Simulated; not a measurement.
# YSi2: properties at the relaxed cell

An exercise on one series of results from a longer session: the logs are not shown, and one member is left open.

Method: DFT PBE, scalar-relativistic, plane waves, PAW.

## The starting structure

It takes space group P6/mmm (No. 191, hexagonal). Conventional cell: a = 4.102 Å, b = 4.102 Å, c = 3.958 Å, α = 90.00°, β = 90.00°, γ = 120.00°. Y (site symmetry 6/mmm) is surrounded by 12 Si at 3.09 Å. Around Si (site symmetry -6m2) lie 3 Si at 2.37 Å and 6 Y at 3.09 Å.

Coordinates:

```cif
data_structure
_symmetry_space_group_name_H-M 'P6/mmm'
_symmetry_Int_Tables_number 191
_cell_length_a 4.1021
_cell_length_b 4.1021
_cell_length_c 3.9580
_cell_angle_alpha 90.000
_cell_angle_beta 90.000
_cell_angle_gamma 120.000
_cell_volume 57.68
loop_
_atom_site_label
_atom_site_type_symbol
_atom_site_symmetry_multiplicity
_atom_site_Wyckoff_symbol
_atom_site_fract_x
_atom_site_fract_y
_atom_site_fract_z
_atom_site_occupancy
Y1 Y 1 a 0.00000 0.00000 0.00000 1
Si1 Si 2 d 0.33333 0.66667 0.50000 1
```

It is the result of an earlier relaxation at this level (volume 19.23 Å³/atom; gap on the mesh: none (metal)).

Set-up of the first run:

Contents of input.yaml:

```yaml
crystal:
  lattice:
    - [4.1020906136, 0.0, 0.0]
    - [-2.0510453068, 3.55251468, 0.0]
    - [0.0, 0.0, 3.9580049847]
  atoms:
    - { symbol: "Y", position: [0.0, 0.0, 0.0] }
    - { symbol: Si, position: [0.3333333333, 0.6666666667, 0.5] }
    - { symbol: Si, position: [0.6666666667, 0.3333333333, 0.5] }
basis:
  ecutwfc: 420
kpoints:
  mp_grid: { grid: [12, 12, 10] }
hamiltonian:
  xc: pbesol
scf:
  occupations: { method: gaussian, width: 0.1 }
output:
  forces: true
  stress: true
  eigenvalues: true
  write_density: true
  write_potential: true
  elf: true
  volumetric_format: npy
relax:
  adjacent_minimum: "off"
  f_tol: 0.005
  max_steps: 50
  cell: { stress_tol: 0.05 }
```

On the command line:

```bash
dft run input.yaml --threads 1 --pin off --max-ram 2560MiB --backend cpu --events-out ev --progress --plain --runs-dir out
```

Among the steps run: Relaxing with PBEsol; The cell under PBE+D3(BJ); The cell under LDA; Relaxing with r2SCAN.

One table of the session follows, with a row left open; its other results are not shown here.

It belongs to the step «One structure, several functionals». 

```
functional  a (Å)  b (Å)  c (Å)  volume (Å³/atom)
       PBE  4.102  4.102  3.958             19.23
    PBEsol  4.067  4.067  3.893             18.59
PBE+D3(BJ)  4.054  4.054  3.887             18.44
       LDA      ?      ?      ?                 ?
    r2SCAN  4.071  4.071  3.997             19.12
```

**Question.** Estimate the row for LDA.

As computed: a (Å): 4.034; b (Å): 4.034; c (Å): 3.861; volume (Å³/atom): 18.14. In the column «a (Å)» it is the lowest.

Wall time of the runs with 3 atoms in the input, where recorded: PBE cell relaxation, 15 s; PBEsol cell relaxation, 20 s; PBE+D3(BJ) cell relaxation, 21 s; LDA cell relaxation, 23 s; r2SCAN cell relaxation, 50 s. They ran on one thread of Intel Xeon Platinum 8488C (Sapphire Rapids). Each time covers all that its run computed. The hosts were shared, and the program was a development build.
